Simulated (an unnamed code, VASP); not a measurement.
# Sr3SnO: VASP beside the unnamed code

File INCAR:

```
SYSTEM = Sr3SnO
PREC = Accurate
ENCUT = 600
EDIFF = 1E-6
ISMEAR = -1
SIGMA = 0.05
LREAL = .False.
LASPH = .True.
NELM = 100
ALGO = Fast
ISIF = 3
LWAVE = .False.
LCHARG = .False.
GGA = RE
IVDW = 13
IBRION = 2
NSW = 40
EDIFFG = -0.005
```

KPOINTS

```
Automatic mesh
0
Gamma
  5 5 5
  0 0 0
```

The input POSCAR:

```
Sr3SnO
1.0
    5.1200000000      0.0000000000      0.0000000000
    0.0000000000      5.1200000000      0.0000000000
    0.0000000000      0.0000000000      5.1200000000
Sn Sr O
1 3 1
Direct
    0.0000000000      0.0000000000      0.0000000000
    0.5000000000      0.5000000000      0.0000000000
    0.5000000000      0.0000000000      0.5000000000
    0.0000000000      0.5000000000      0.5000000000
    0.5000000000      0.5000000000      0.5000000000
```

The input input.yaml:

```yaml
crystal:
  lattice:
    - [5.12, 0.0, 0.0]
    - [0.0, 5.12, 0.0]
    - [0.0, 0.0, 5.12]
  atoms:
    - { symbol: Sn, position: [0.0, 0.0, 0.0] }
    - { symbol: Sr, position: [0.5, 0.5, 0.0] }
    - { symbol: Sr, position: [0.5, 0.0, 0.5] }
    - { symbol: Sr, position: [0.0, 0.5, 0.5] }
    - { symbol: O, position: [0.5, 0.5, 0.5] }
hamiltonian:
  xc: revpbe
  pseudopotentials: { kind: paw }
  dispersion: d4
kpoints:
  mp_grid: { grid: [5, 5, 5] }
scf:
  occupations: { method: fermi_dirac, width: 0.05 }
output:
  forces: true
  stress: true
relax:
  f_tol: 0.01
  max_steps: 40
  cell: { stress_tol: 0.05 }
```

Alike in both runs: task relaxation of cell and atoms; functional revPBE; dispersion D4; k mesh 5 × 5 × 5; occupations fermi-dirac, width 0.05 eV; no spin polarisation.

|  | VASP | unnamed code |
| --- | --- | --- |
| version | VASP 6.6.1 | unnamed code |
| potentials or method | VASP PAW PBE potentials, release 64 (Sn_d, Sr_sv, O) | unnamed-code PAW |
| plane-wave cutoff (eV) | 600 | 420 |
| valence electrons in the cell | 50 | 50 |

VASP gave:

| Quantity | Value |
| --- | --- |
| relaxed volume (Å³/atom) | 27.60 |
| relaxed cell length with the largest relative difference (Å) | 5.167 |
| energy change over the relaxation (meV/atom) | -3 |

Q: What did the unnamed code give for the same quantities?

A: Relaxed volume (Å³/atom): 27.48; relaxed cell length with the largest relative difference (Å): 5.160; energy change over the relaxation (meV/atom): -2.

Caveats: the PAW data sets were made with another functional, which shifts forces and pressure a little (VASP); pairwise dispersion overbinds metals, which lowers pressure and volume (VASP); the plane-wave basis is chosen anew once the cell has moved, so the energies of steps on either side of that aren't comparable (unnamed code); the PAW data sets come from PBE, with cores solved anew for the run's functional, which leaves a small shift of forces and pressure (unnamed code). Zero-point motion and thermal expansion aren't in these numbers.

Run times:

|  | VASP | unnamed code |
| --- | --- | --- |
| wall time | not given | 12 s |
| run on | 1 core | 2 threads |
| processor | Intel Xeon Platinum 8488C (Sapphire Rapids) | Intel Xeon at 2.5 GHz (Skylake/Cascade Lake) |
| launch command | `mpirun -np 1 vasp_std > vasp.out` | `dft run input.yaml --threads 2 --pin off --max-ram 5632MiB --backend cpu --events-out ev --progress --plain --runs-dir out` |

Each time is that of a single run on a host shared with other jobs, which can slow it. The unnamed code's time covers its whole relaxation, of 4 steps. The unnamed code was a development build.
